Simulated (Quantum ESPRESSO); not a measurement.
NaF and the effect of the dispersion correction

The cell as given:

Symmetry: Fm-3m, No. 225, cubic system. The conventional cell has a = 4.640 Å, b = 4.640 Å, c = 4.640 Å, α = 90.00°, β = 90.00°, γ = 90.00°. Na (site symmetry m-3m) is surrounded by 6 F at 2.32 Å. Around F (site symmetry m-3m) lie 6 Na at 2.32 Å.

Kept alike: task relaxation of cell and atoms; functional PBE; k mesh 10 × 10 × 10; occupations fermi-dirac, width 0.05 eV; no spin polarisation. Program: Quantum ESPRESSO, PseudoDojo 0.4.1 SR PBE standard, cutoff 1197 eV. The mesh is that of the run's cell of 2 atoms. No spin-orbit coupling.

| dispersion correction | band gap (eV) | volume (Å³/atom) |
| --- | --- | --- |
| D2 | 6.286 | 12.563 |
| D3(zero) | 6.289 | 12.556 |
| D3(BJ) | 6.328 | 12.465 |
| D3M(BJ) | 6.971 | 11.165 |
| none | 6.115 | 12.974 |
| rVV10 | 6.116 | 12.484 |

Gaps hold for each row's own relaxed cell. The relaxations keep at least the cell's symmetry (Fm-3m). Relaxations stop with a little pressure left, so the last digits of a volume or edge aren't settled. A gap read on the mesh alone can miss an edge between its points.

Question: What does the dispersion correction change here?

Answer: The band gap runs from 6.115 (none) to 6.971 eV (D3M(BJ)). The volume runs from 11.165 (D3M(BJ)) to 12.974 Å³/atom (none). Against no correction: D2 -3.2 %; D3(zero) -3.2 %; D3(BJ) -3.9 %; D3M(BJ) -13.9 %; rVV10 -3.8 %. Dispersion terms mostly attract and so lower the volume; the schemes' coefficients and damping set how far.

Timing: 6 timed runs behind this (inputs of 2 atoms) took 47 s to 1.7 min of wall time each (median 81 s), on one thread of Arm Neoverse V2. For example: PBE+D3(BJ) cell relaxation, 70 s; PBE+D2 cell relaxation, 78 s; PBE+D3 cell relaxation, 84 s; PBE cell relaxation, 84 s. Launch command: `OMP_NUM_THREADS=1 pw.x -in pw.in > pw.out`. The times give a sense of scale, and aren't a controlled comparison. The hosts were shared with other jobs. Quantum ESPRESSO was version 7.5.
